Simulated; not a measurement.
# Ni3Sn2S2: electron–phonon coupling

Aim: for Ni3Sn2S2, tighten the relaxation for response calculations and compute electron–phonon coupling and what follows from it.

Method: DFT PBE, scalar-relativistic, plane waves, PAW.

2 further runs of the same task are left out: 2 set aside as unsound or not needed.

**Measured values to compare with.**

From “Electron and phonon transport in shandite-structured Ni3Sn2S2”, 2016, arxiv:1609.08085, for a powder of Ni3Sn2S2 at 293 K: lattice constant a 5.46771 ± 0.00007 Å; lattice constant c 13.1922 ± 0.0002 Å.

The runs below are set against these values where they give the same quantity.

## Step 1: The system as given

It takes space group R-3m (No. 166, trigonal). Conventional cell: a = 5.562 Å, b = 5.562 Å, c = 13.203 Å, α = 90.00°, β = 90.00°, γ = 120.00°. Ni (site symmetry 2/m) is surrounded by 2 S at 2.18 Å. Sn (site symmetry -3m) has 6 Ni at 2.72 Å as nearest neighbours. Sn (site symmetry -3m) is surrounded by 6 Ni at 2.78 Å and 2 S at 2.92 Å. Around S (site symmetry 3m) lie 3 Ni at 2.18 Å and 1 Sn at 2.92 Å.

As a file:

```cif
data_structure
_symmetry_space_group_name_H-M 'P 1'
_symmetry_Int_Tables_number 1
_cell_length_a 5.4480
_cell_length_b 5.4480
_cell_length_c 5.4480
_cell_angle_alpha 61.388
_cell_angle_beta 61.388
_cell_angle_gamma 61.388
_cell_volume 117.90
loop_
_atom_site_label
_atom_site_type_symbol
_atom_site_fract_x
_atom_site_fract_y
_atom_site_fract_z
_atom_site_occupancy
Ni1 Ni 0.00000 0.50000 0.50000 1
Ni2 Ni 0.50000 0.00000 0.50000 1
Ni3 Ni 0.50000 0.50000 0.00000 1
Sn1 Sn 0.50000 0.50000 0.50000 1
Sn2 Sn 0.00000 0.00000 0.00000 1
S1 S 0.22130 0.22130 0.22130 1
S2 S 0.77870 0.77870 0.77870 1
```

It is the result of an earlier relaxation at this level (volume 16.84 Å³/atom; gap on the mesh: none (metal)).

## Step 2: A stricter relaxation, with the smearing for a metal

The response runs start from a cell at rest, found with their own mesh and filling of the bands.

Input file input.yaml:

```yaml
crystal:
  lattice:
    - [2.7809469841, 1.6055804899, 4.4010200113]
    - [-2.7809469841, 1.6055804899, 4.4010200113]
    - [0.0, -3.2111609797, 4.4010200113]
  atoms:
    - { symbol: Ni, position: [0.0, 0.5, 0.5] }
    - { symbol: Ni, position: [0.5, 0.0, 0.5] }
    - { symbol: Ni, position: [0.5, 0.5, 0.0] }
    - { symbol: Sn, position: [0.5, 0.5, 0.5] }
    - { symbol: Sn, position: [0.0, 0.0, 0.0] }
    - { symbol: S, position: [0.2212989521, 0.2212989521, 0.2212989521] }
    - { symbol: S, position: [0.7787010479, 0.7787010479, 0.7787010479] }
basis:
  ecutwfc: 420
kpoints:
  mp_grid: { grid: [10, 10, 10] }
hamiltonian:
  xc: pbe
scf:
  occupations: { method: fermi_dirac, width: 0.15 }
output:
  forces: true
  stress: true
  eigenvalues: true
relax:
  adjacent_minimum: "off"
  f_tol: 0.001
  max_steps: 60
  cell: { stress_tol: 0.01 }
```

The run is started by

```sh
dft run input.yaml --threads 8 --pin off --max-ram 22528MiB --backend cpu --events-out ev --progress --plain --runs-dir out
```

What it wrote:

```text
Warning: RAYON_NUM_THREADS=8 ignored (pool sized by the plan → 8); use --threads N
band count auto-derived: 58 (N_el = 94.0; filled up to band 47; 57 by the electrons, moments and atoms)
Engine: dft, x86_64-unknown-linux-gnu
Pseudopotentials: kind: paw
Pseudopotential: Ni, paw, valence charge 18, recommended cutoff 420 eV (normal), Ni.paw
Pseudopotential: Sn, paw, valence charge 14, recommended cutoff 420 eV (normal), Sn.paw
Pseudopotential: S, paw, valence charge 6, recommended cutoff 420 eV (normal), S.paw
Functional definition: PBE
  parameter kappa = 0.804
  parameter beta = 0.06672455060314922
  exchange = pbe_x(kappa = kappa, mu = beta*pi^2/3)
  correlation = pbe_c(beta = beta)
Crystal: 7 atoms, lattice volume = 117.904 Å³
Basis set: ecut = 420 eV, 2295 PW (Γ), exchange–correlation on 80×80×80 points (8 copies of the dense FFT grid, shifted against one another)
Bands: 58, of which v1, the nominal top of the filled ones, is band 47 counted from 1 (46 counted from 0)
Symmetry: 12 space group operations
Space group: R-3m (ITA 166), of the structure as read, at distance tolerance 4.9e-5 Å
k-points: 116 of 1000
Non-local potential: Ni, projectors of the file, l = 0: 3, l = 1: 2, l = 2: 3, l = 3: 1
Non-local potential: Sn, projectors of the file, l = 0: 2, l = 1: 2, l = 2: 2, l = 3: 2
Non-local potential: S, projectors of the file, l = 0: 2, l = 1: 2, l = 2: 2
PAW form: soft (Blöchl's): semilocal exchange-correlation on the pseudo side does not see the compensation charge
PAW one-centre angular grid: Ni, 590 points (default); XC on 64 Gauss nodes
PAW one-centre angular grid: Sn, 590 points (default); XC on 64 Gauss nodes
PAW one-centre angular grid: S, 110 points (default); XC on 64 Gauss nodes
Initial density: superposition of atomic densities (neutral atoms: chi_scale 0, normalization atom), corrected by the library's trained network
Initial wavefunctions: pseudopotential atomic-orbital guess
Functional: x = pbe(κ = 0.804, μ = 0.2195149727645171), c = pbe(β = 0.06672455060314922)
SCF iter   1: F=—  HF=-31374.495223 eV  |F-HF|=—  |Δ(HF+E_count)|=         —  Δρ=2.58e-3  dr2=2.32e-3  ethr=1.77e-3  ⟨swp⟩=7.6  Hψ=26925  notcnv=0  defer=28
preconditioner: auto → Kerker (q_TF=auto, 2.627 Å⁻¹)  [metal: Δε(μ)=0.003 eV  Ē_g=12.966 eV  σ=0.150 eV  W_gap=0.00  n_scr=26 (ndim 8)  ℏωp=28.6 eV  f_vac=0.000  D(μ)=3.36/eV (n_scr^D=20)]
SCF iter   2: F=—  HF=-31374.494624 eV  |F-HF|=—  |Δ(HF+E_count)|=   5.99e-4  Δρ=1.63e-3  dr2=1.79e-3  ethr=2.47e-6  ⟨swp⟩=2.0  Hψ=13223  notcnv=0  defer=27
SCF iter   3: F=—  HF=-31374.494898 eV  |F-HF|=—  |Δ(HF+E_count)|=   2.74e-4  Δρ=3.28e-4  dr2=7.59e-5  ethr=1.91e-6  ⟨swp⟩=2.3  Hψ=8090  notcnv=0  defer=28
SCF iter   4: F=—  HF=-31374.494927 eV  |F-HF|=—  |Δ(HF+E_count)|=   2.94e-5  Δρ=1.38e-4  dr2=2.87e-5  ethr=8.08e-8  ⟨swp⟩=2.0  Hψ=11813  notcnv=0  defer=28
SCF iter   5: F=—  HF=-31374.494930 eV  |F-HF|=—  |Δ(HF+E_count)|=   2.50e-6  Δρ=3.75e-5  dr2=2.17e-6  ethr=3.05e-8  ⟨swp⟩=1.0  Hψ=6672  notcnv=0  defer=28
SCF iter   6: F=—  HF=-31374.494930 eV  |F-HF|=—  |Δ(HF+E_count)|=   1.28e-7  Δρ=2.03e-5  dr2=3.38e-7  ethr=2.31e-9  ⟨swp⟩=2.1  Hψ=9576  notcnv=0  defer=28
SCF iter   7: F=-31374.494930 eV  HF=-31374.494930 eV  |F-HF|=1.79e-9  |Δ(HF+E_count)|=   4.09e-8  Δρ=4.18e-6  dr2=1.65e-8  ethr=1.06e-10  ⟨swp⟩=8.5  Hψ=27521  notcnv=0
SCF 1 converged in 7 iterations: F = -31374.494930 eV  dr2 = 1.65e-8
relax step   1: F+E_penalty+E_count = -31374.49492981 eV  Δ(F+E_penalty+E_count) = +0.000e0 eV  max|allowed force component| = 4.592e-2 eV/Å  Δτ_max = 0.0000 Å  P = +0.212 GPa  Ω = 117.904 Å³  (7 SCF iters, dr2 threshold 1.00e-7 eV, accepted)
Crystal: 7 atoms, lattice volume = 118.150 Å³
Initial density: handed on by an earlier stage of this run
Initial wavefunctions: those handed on with the density
iter 1 solved again at ethr=2.43e-7 eV; its pass at ethr=3.10e-3 eV (dr2=2.29e-4 eV) is discarded
SCF iter   1: F=—  HF=-31374.495424 eV  |F-HF|=—  |Δ(HF+E_count)|=         —  Δρ=4.49e-4  dr2=2.47e-4  ethr=2.43e-7  ⟨swp⟩=3.0  Hψ=28995  notcnv=0
preconditioner: auto → Kerker (q_TF=auto, 2.626 Å⁻¹)  [metal: Δε(μ)=0.008 eV  Ē_g=12.951 eV  σ=0.150 eV  W_gap=0.01  n_scr=26 (ndim 8)  ℏωp=28.6 eV  f_vac=0.000  D(μ)=3.37/eV (n_scr^D=20)]
SCF iter   2: F=—  HF=-31374.495402 eV  |F-HF|=—  |Δ(HF+E_count)|=   2.12e-5  Δρ=2.15e-4  dr2=7.30e-5  ethr=2.43e-7  ⟨swp⟩=1.0  Hψ=6728  notcnv=0
SCF iter   3: F=—  HF=-31374.495392 eV  |F-HF|=—  |Δ(HF+E_count)|=   1.07e-5  Δρ=7.65e-5  dr2=1.02e-5  ethr=7.77e-8  ⟨swp⟩=1.3  Hψ=6774  notcnv=0
SCF iter   4: F=—  HF=-31374.495390 eV  |F-HF|=—  |Δ(HF+E_count)|=   1.20e-6  Δρ=3.18e-5  dr2=1.20e-6  ethr=1.08e-8  ⟨swp⟩=2.1  Hψ=8007  notcnv=0
iter 5 did not close the SCF: its close was put off for the readings that it lacked (scf_convergence_deferred on its scf_iter line)
SCF iter   5: F=-31374.495390 eV  HF=-31374.495390 eV  |F-HF|=7.26e-8  |Δ(HF+E_count)|=   1.10e-7  Δρ=1.11e-5  dr2=1.35e-7  ethr=1.28e-9  ⟨swp⟩=2.0  Hψ=9555  notcnv=0
SCF iter   6: F=-31374.495390 eV  HF=-31374.495390 eV  |F-HF|=6.46e-9  |Δ(HF+E_count)|=   1.45e-8  Δρ=3.29e-6  dr2=1.92e-8  ethr=1.44e-10  ⟨swp⟩=2.3  Hψ=22910  notcnv=0
SCF 2 converged in 6 iterations: F = -31374.495390 eV  dr2 = 1.92e-8
relax step   2: F+E_penalty+E_count = -31374.49539028 eV  Δ(F+E_penalty+E_count) = -4.605e-4 eV  max|allowed force component| = 4.488e-2 eV/Å  Δτ_max = 0.0019 Å  P = +0.025 GPa  Ω = 118.150 Å³  energy of the carried Pulay correction = -7.569e-5 eV  (6 SCF iters, dr2 threshold 6.70e-7 eV, accepted)
Crystal: 7 atoms, lattice volume = 118.019 Å³
iter 1 solved again at ethr=1.64e-7 eV; its pass at ethr=3.10e-3 eV (dr2=1.54e-4 eV) is discarded
SCF iter   1: F=—  HF=-31374.495695 eV  |F-HF|=—  |Δ(HF+E_count)|=         —  Δρ=4.23e-4  dr2=1.69e-4  ethr=1.64e-7  ⟨swp⟩=2.0  Hψ=28438  notcnv=0
preconditioner: auto → Kerker (q_TF=auto, 2.627 Å⁻¹)  [metal: Δε(μ)=0.008 eV  Ē_g=12.952 eV  σ=0.150 eV  W_gap=0.01  n_scr=26 (ndim 8)  ℏωp=28.6 eV  f_vac=0.000  D(μ)=3.37/eV (n_scr^D=20)]
SCF iter   2: F=—  HF=-31374.495688 eV  |F-HF|=—  |Δ(HF+E_count)|=   6.98e-6  Δρ=1.87e-4  dr2=4.36e-5  ethr=1.64e-7  ⟨swp⟩=1.0  Hψ=6728  notcnv=0
SCF iter   3: F=—  HF=-31374.495675 eV  |F-HF|=—  |Δ(HF+E_count)|=   1.33e-5  Δρ=7.51e-5  dr2=7.73e-6  ethr=4.64e-8  ⟨swp⟩=1.1  Hψ=6742  notcnv=0
SCF iter   4: F=—  HF=-31374.495673 eV  |F-HF|=—  |Δ(HF+E_count)|=   1.13e-6  Δρ=2.06e-5  dr2=6.16e-7  ethr=8.22e-9  ⟨swp⟩=2.0  Hψ=7887  notcnv=0
iter 5 did not close the SCF: its close was put off for the readings that it lacked (scf_convergence_deferred on its scf_iter line)
SCF iter   5: F=-31374.495673 eV  HF=-31374.495673 eV  |F-HF|=3.21e-8  |Δ(HF+E_count)|=   1.84e-7  Δρ=7.08e-6  dr2=4.72e-8  ethr=6.55e-10  ⟨swp⟩=2.0  Hψ=9646  notcnv=0
SCF iter   6: F=-31374.495673 eV  HF=-31374.495673 eV  |F-HF|=3.60e-9  |Δ(HF+E_count)|=   8.12e-9  Δρ=2.28e-6  dr2=8.97e-9  ethr=5.02e-11  ⟨swp⟩=2.3  Hψ=24685  notcnv=0
SCF 3 converged in 6 iterations: F = -31374.495673 eV  dr2 = 8.97e-9
relax step   3: F+E_penalty+E_count = -31374.49567318 eV  Δ(F+E_penalty+E_count) = -2.829e-4 eV  max|allowed force component| = 2.687e-3 eV/Å  Δτ_max = 0.0041 Å  P = -0.024 GPa  Ω = 118.019 Å³  energy of the carried Pulay correction = -3.524e-5 eV  (6 SCF iters, dr2 threshold 1.26e-7 eV, accepted)
Crystal: 7 atoms, lattice volume = 117.980 Å³
iter 1 solved again at ethr=5.61e-9 eV; its pass at ethr=3.10e-3 eV (dr2=5.28e-6 eV) is discarded
SCF iter   1: F=—  HF=-31374.495689 eV  |F-HF|=—  |Δ(HF+E_count)|=         —  Δρ=5.45e-5  dr2=5.50e-6  ethr=5.61e-9  ⟨swp⟩=2.0  Hψ=28426  notcnv=0
preconditioner: auto → Kerker (q_TF=auto, 2.627 Å⁻¹)  [metal: Δε(μ)=0.008 eV  Ē_g=12.954 eV  σ=0.150 eV  W_gap=0.01  n_scr=26 (ndim 8)  ℏωp=28.6 eV  f_vac=0.000  D(μ)=3.38/eV (n_scr^D=20)]
SCF iter   2: F=—  HF=-31374.495689 eV  |F-HF|=—  |Δ(HF+E_count)|=   6.20e-8  Δρ=2.70e-5  dr2=2.03e-6  ethr=5.61e-9  ⟨swp⟩=1.0  Hψ=6728  notcnv=0
SCF iter   3: F=—  HF=-31374.495688 eV  |F-HF|=—  |Δ(HF+E_count)|=   3.66e-7  Δρ=1.19e-5  dr2=2.76e-7  ethr=2.16e-9  ⟨swp⟩=1.3  Hψ=6774  notcnv=0
SCF iter   4: F=—  HF=-31374.495688 eV  |F-HF|=—  |Δ(HF+E_count)|=   4.36e-8  Δρ=4.98e-6  dr2=2.27e-8  ethr=2.94e-10  ⟨swp⟩=2.2  Hψ=8010  notcnv=0
iter 5 did not close the SCF: its close was put off for the readings that it lacked (scf_convergence_deferred on its scf_iter line)
SCF iter   5: F=-31374.495688 eV  HF=-31374.495688 eV  |F-HF|=6.40e-10  |Δ(HF+E_count)|=   2.73e-9  Δρ=1.25e-6  dr2=1.45e-9  ethr=2.41e-11  ⟨swp⟩=2.0  Hψ=9331  notcnv=0
SCF iter   6: F=-31374.495688 eV  HF=-31374.495688 eV  |F-HF|=3.64e-11  |Δ(HF+E_count)|=  1.27e-10  Δρ=3.76e-7  dr2=2.59e-10  ethr=1.55e-12  ⟨swp⟩=2.5  Hψ=25016  notcnv=0
SCF 4 converged in 6 iterations: F = -31374.495688 eV  dr2 = 2.59e-10
relax step   4: F+E_penalty+E_count = -31374.49568842 eV  Δ(F+E_penalty+E_count) = -1.524e-5 eV  max|allowed force component| = 6.980e-4 eV/Å  Δτ_max = 0.0000 Å  P = +0.004 GPa  Ω = 117.980 Å³  energy of the carried Pulay correction = -2.327e-5 eV  (6 SCF iters, dr2 threshold 2.12e-9 eV, accepted)
Initial wavefunctions: pseudopotential atomic-orbital guess (no wavefunctions were taken with the density)
iter 1 solved again at ethr=7.13e-7 eV; its pass at ethr=3.10e-3 eV (dr2=6.70e-4 eV) is discarded
SCF iter   1: F=—  HF=-31374.495630 eV  |F-HF|=—  |Δ(HF+E_count)|=         —  Δρ=1.08e-4  dr2=2.98e-7  ethr=7.13e-7  ⟨swp⟩=3.0  Hψ=42050  notcnv=0
eigensolver tolerance schedule: the retry pair's looser diagonalisation over-reported the residual by 2249.42 of it (diagonalisation noise at 1.07 of the residual, at the tolerance the schedule requests for it); recorded, not acted on — ethr = c·dr2/N_el stays at c = 1.0e-1
SCF iter   2: F=—  HF=-31374.495705 eV  |F-HF|=—  |Δ(HF+E_count)|=   7.45e-5  Δρ=5.49e-5  dr2=7.50e-8  ethr=3.17e-10  ⟨swp⟩=2.9  Hψ=13923  notcnv=0
SCF iter   3: F=—  HF=-31374.495730 eV  |F-HF|=—  |Δ(HF+E_count)|=   2.50e-5  Δρ=2.39e-6  dr2=5.95e-10  ethr=7.98e-11  ⟨swp⟩=1.0  Hψ=6728  notcnv=0
SCF iter   4: F=—  HF=-31374.495730 eV  |F-HF|=—  |Δ(HF+E_count)|=   3.99e-8  Δρ=2.96e-7  dr2=9.35e-11  ethr=1.00e-12  ⟨swp⟩=2.5  Hψ=12467  notcnv=0
SCF iter   5: F=—  HF=-31374.495730 eV  |F-HF|=—  |Δ(HF+E_count)|=  4.37e-11  Δρ=1.51e-7  dr2=2.83e-11  ethr=1.00e-12  ⟨swp⟩=1.0  Hψ=6728  notcnv=0
SCF iter   6: F=—  HF=-31374.495730 eV  |F-HF|=—  |Δ(HF+E_count)|=  3.64e-12  Δρ=5.40e-8  dr2=6.36e-12  ethr=1.00e-12  ⟨swp⟩=1.0  Hψ=6728  notcnv=0
iter 7 did not close the SCF: its close was put off for the readings that it lacked (scf_convergence_deferred on its scf_iter line)
SCF iter   7: F=-31374.495730 eV  HF=-31374.495730 eV  |F-HF|=3.64e-12  |Δ(HF+E_count)|=  3.64e-12  Δρ=1.28e-8  dr2=4.35e-13  ethr=1.00e-12  ⟨swp⟩=1.0  Hψ=6728  notcnv=0
iter 8 did not close the SCF: its close was put off for the readings that it lacked (scf_convergence_deferred on its scf_iter line)
SCF iter   8: F=-31374.495730 eV  HF=-31374.495730 eV  |F-HF|=1.46e-11  |Δ(HF+E_count)|=  7.28e-12  Δρ=4.27e-9  dr2=3.13e-14  ethr=1.00e-12  ⟨swp⟩=1.0  Hψ=6728  notcnv=0
iter 9 did not close the SCF: its close was put off for the readings that it lacked (scf_convergence_deferred on its scf_iter line)
SCF iter   9: F=-31374.495730 eV  HF=-31374.495730 eV  |F-HF|=3.64e-12  |Δ(HF+E_count)|=  1.09e-11  Δρ=2.78e-9  dr2=1.99e-14  ethr=1.00e-12  ⟨swp⟩=1.0  Hψ=6728  notcnv=0
iter 10 did not close the SCF: its close was put off for the readings that it lacked (scf_convergence_deferred on its scf_iter line)
SCF iter  10: F=-31374.495730 eV  HF=-31374.495730 eV  |F-HF|=3.64e-12  |Δ(HF+E_count)|=    0.00e0  Δρ=5.90e-10  dr2=3.97e-16  ethr=1.00e-12  ⟨swp⟩=1.0  Hψ=6728  notcnv=0
SCF iter  11: F=-31374.495730 eV  HF=-31374.495730 eV  |F-HF|=7.28e-12  |Δ(HF+E_count)|=  1.09e-11  Δρ=2.36e-10  dr2=4.51e-17  ethr=1.00e-12  ⟨swp⟩=2.0  Hψ=18603  notcnv=0
SCF 5 converged in 11 iterations: F = -31374.495730 eV  dr2 = 4.51e-17
relax step   5: F+E_penalty+E_count = -31374.49572991 eV  Δ(F+E_penalty+E_count) = -4.150e-5 eV  max|allowed force component| = 7.014e-4 eV/Å  Δτ_max = 0.0000 Å  P = +0.004 GPa  Ω = 117.980 Å³  stress off target by 5.47e-3 GPa  SCF on the basis re-selected at this cell (its energy is not comparable with the rows above)  (11 SCF iters)
basis re-selected at this cell: Δ(F+E_penalty+E_count) = -4.150e-5 eV, ΔP = -0.000 GPa vs the last step (what re-selecting the basis moved, of the pressure what is left beyond the Pulay correction that the steps carried, after the strain that the cell walked since its last selection, with what the two solves' SCF thresholds leave and, on support functions, any second-order correction that the steps lacked; it is no measure of the basis error at this ecutwfc). This SCF's stress stands 5.47e-3 GPa from its target on what of the cell is left free (relax.cell.stress_tol is 1.00e-2 GPa) and its largest allowed force component is 7.01e-4 eV/Å (relax.f_tol is 1.00e-3 eV/Å): within both
SCF converged after 11 iterations
Free energy (F): -31374.495730 eV
Harris-Foulkes:  -31374.495730 eV  (|F-HF|=7.28e-12)
Internal energy: -31374.240310 eV  (E = F + TS)
E sigma→0 (E₀):  -31374.368020 eV
Entropy (-TS):   -0.255420 eV (-36.489 meV/atom)
Fermi energy:    12.627269 eV
--- Per-component energies (eV) ---
  E_band       = -1213.736253
  E_kinetic    = 1441.541412
  E_local      = -16214.542461  (includes V_loc(G=0)·N_el)
  E_nonlocal   = 1912.382302
  E_hartree    = 7330.960031
  E_xc         = -1214.414559
  E_vxc        = -696.032314  (∫ρ·V_xc dr)
  E_paw        = -14374.825026  (= ΣΔE_a)
  E_vpaw       = -2319.006768  (= ΣTr[D̂ρ^β])
  E_aug_tail   = 0.001514  (compensation charges beyond the density's cutoff)
  E_ewald      = -10255.343523
  E_smearing   = -0.255420  (= −TS)
  E_closure    = 0.000000  (closes the sum)
  Σ components = -31374.495730   (vs F -31374.495730, Δ=0.00e0)
--- Forces (eV/Å), atoms counted from 1 ---
  atom   1  Ni    -0.00000000    -0.00000000     0.00000000
  atom   2  Ni     0.00000000     0.00000000    -0.00000000
  atom   3  Ni     0.00000000     0.00000000     0.00000000
  atom   4  Sn    -0.00000000     0.00000000    -0.00000000
  atom   5  Sn    -0.00000000     0.00000000    -0.00000000
  atom   6  S      0.00000000    -0.00000000    -0.00070142
  atom   7  S     -0.00000000     0.00000000     0.00070142
  max |Σ_I F_I| component: 6.00e-29 eV/Å
--- Stress (GPa, compression-positive) ---
        0.003335       0.000000      -0.000000
        0.000000       0.003335       0.000000
       -0.000000       0.000000       0.005475
  P = ⅓ Tr σ = 0.0040 GPa (0.040 kbar)
--- Band table (eV; the first three rows and the last of 116) ---
  k-point 0: bands = ["-90.6430", "-90.6393", "-90.6393", "-51.3248", "-51.3003", "-51.3003", "-50.9802", "-50.9595", "-50.9595", "-50.9076", "-50.9076", "-50.8929", "-9.0606", "-9.0606", "-9.0098", "-9.0016", "-9.0016", "-8.9577", "-8.9416", "-8.9416", "-8.8689", "-8.8689", "-2.0874", "-0.5526", "4.3955", "6.0280", "6.7895", "6.8656", "6.8656", "8.0921", "8.8592", "8.8592", "9.9357", "9.9357", "9.9429", "10.0734", "10.0734", "10.3614", "10.5374", "10.5374", "10.8056", "10.8056", "11.1461", "11.2200", "11.2200", "11.8244", "12.0712", "12.2791", "12.2791", "12.6784", "15.5825", "15.5825", "15.8047", "15.8047", "16.4928", "20.2135", "22.1466", "22.1893"]
  k-point 1: bands = ["-90.6430", "-90.6394", "-90.6393", "-51.3242", "-51.3008", "-51.3003", "-50.9798", "-50.9599", "-50.9594", "-50.9077", "-50.9073", "-50.8933", "-9.0603", "-9.0602", "-9.0093", "-9.0008", "-9.0006", "-8.9578", "-8.9423", "-8.9422", "-8.8691", "-8.8687", "-2.0488", "-0.5859", "4.3748", "5.9257", "6.7784", "6.8693", "6.8824", "8.0623", "8.7426", "8.9005", "9.7968", "9.8783", "9.9537", "10.0305", "10.1073", "10.4435", "10.5614", "10.5778", "10.8327", "10.9003", "11.1475", "11.2442", "11.2582", "11.8602", "12.1571", "12.3209", "12.4830", "12.7418", "15.3398", "15.3581", "15.8921", "16.1800", "16.5519", "20.1519", "21.6316", "21.7900"]
  k-point 2: bands = ["-90.6427", "-90.6396", "-90.6393", "-51.3227", "-51.3023", "-51.3003", "-50.9785", "-50.9610", "-50.9591", "-50.9080", "-50.9066", "-50.8943", "-9.0597", "-9.0593", "-9.0079", "-8.9987", "-8.9977", "-8.9580", "-8.9441", "-8.9438", "-8.8696", "-8.8684", "-1.9362", "-0.6845", "4.3266", "5.6018", "6.7485", "6.9375", "7.0383", "7.9512", "8.4534", "8.9565", "9.6169", "9.7794", "9.8822", "10.0144", "10.1679", "10.5380", "10.6492", "10.6697", "10.8984", "11.0613", "11.1470", "11.2678", "11.3429", "11.9732", "12.1661", "12.4708", "12.8845", "13.2470", "14.8963", "15.1256", "15.9289", "16.8139", "16.9011", "19.8156", "20.7823", "21.0099"]
  k-point 115: bands = ["-90.6430", "-90.6393", "-90.6393", "-51.3248", "-51.3003", "-51.3003", "-50.9803", "-50.9595", "-50.9595", "-50.9076", "-50.9076", "-50.8929", "-9.0563", "-9.0563", "-9.0076", "-8.9864", "-8.9864", "-8.9569", "-8.9491", "-8.9491", "-8.8729", "-8.8729", "-1.2871", "-1.2386", "3.8292", "4.9350", "7.0452", "7.0452", "7.7714", "7.7714", "7.9663", "8.6731", "8.9161", "9.6459", "9.6459", "9.9779", "9.9779", "10.3938", "10.8492", "10.8492", "11.1234", "11.1954", "11.1954", "11.8233", "12.2347", "12.2347", "12.3288", "12.3288", "13.1625", "15.0402", "15.5831", "15.5831", "15.7765", "18.0981", "18.0981", "18.6137", "19.5241", "19.5241"]
--- Relaxed structure (4 steps of the walk, 4 accepted, 1 SCFs on fresh bases) ---
  F+E_penalty+E_count = -31374.49572991 eV   max|allowed force component| = 7.014e-4 eV/Å   (the final SCF, on the basis selected at the relaxed cell)
  cell:  # Å, volume = 117.9797 Å³
    - [2.776316549858764, 1.6029071074333037, 4.418538459045543]
    - [-2.776316549858764, 1.6029071074333037, 4.418538459045543]
    - [2.1524861481796196e-33, -3.205814214816408, 4.418538459063754]
  atoms:
    - { symbol: Ni, position: [0.0, 0.5, 0.5] }
    - { symbol: Ni, position: [0.5, 0.0, 0.5] }
    - { symbol: Ni, position: [0.49999999999999994, 0.49999999999999994, 0.0] }
    - { symbol: Sn, position: [0.49999999999999983, 0.49999999999999983, 0.4999999999999999] }
    - { symbol: Sn, position: [-2.4101569681863118e-32, -2.4159900079122573e-32, 4.824688276398767e-32] }
    - { symbol: S, position: [0.22113129451998226, 0.22113129451998226, 0.2211312945199823] }
    - { symbol: S, position: [0.7788687054800174, 0.7788687054800174, 0.7788687054800175] }
```

Wall time 39 s (8 threads of Intel Xeon Platinum 8375C at 2.90GHz (Ice Lake), shared host); peak memory 1.1 GiB.

Step by step:

```csv
step,E - E(step 1) (eV/cell),largest force component (eV/Å),pressure (GPa),volume (Å³)
1,0.0000,0.0459,0.21,117.90
2,-0.0005,0.0449,0.02,118.15
3,-0.0007,0.0027,-0.02,118.02
4,-0.0008,0.0007,0.00,117.98
5,-0.0008,0.0007,0.00,117.98
```

Step 1 is the start. Step 5 repeats the geometry before it on a plane-wave basis chosen anew for that cell, so its energy need not be comparable with the rows above.

Lengths and angles in the start's conventional setting:

|  | before | after | change |
| --- | --- | --- | --- |
| a (Å) | 5.562 | 5.553 | -0.2 % |
| b (Å) | 5.562 | 5.553 | -0.2 % |
| c (Å) | 13.203 | 13.256 | +0.4 % |
| volume (Å³/atom) | 16.84 | 16.85 | +0.1 % |
| shortest distance (Å) | 2.183 | 2.187 | +0.2 % |
| space group (0.01 Å) | R-3m | R-3m | same |

Forces and stress were held to the start's 12 operations: a distortion of lower symmetry was not tested.

(Continued in part 2 of 2.)
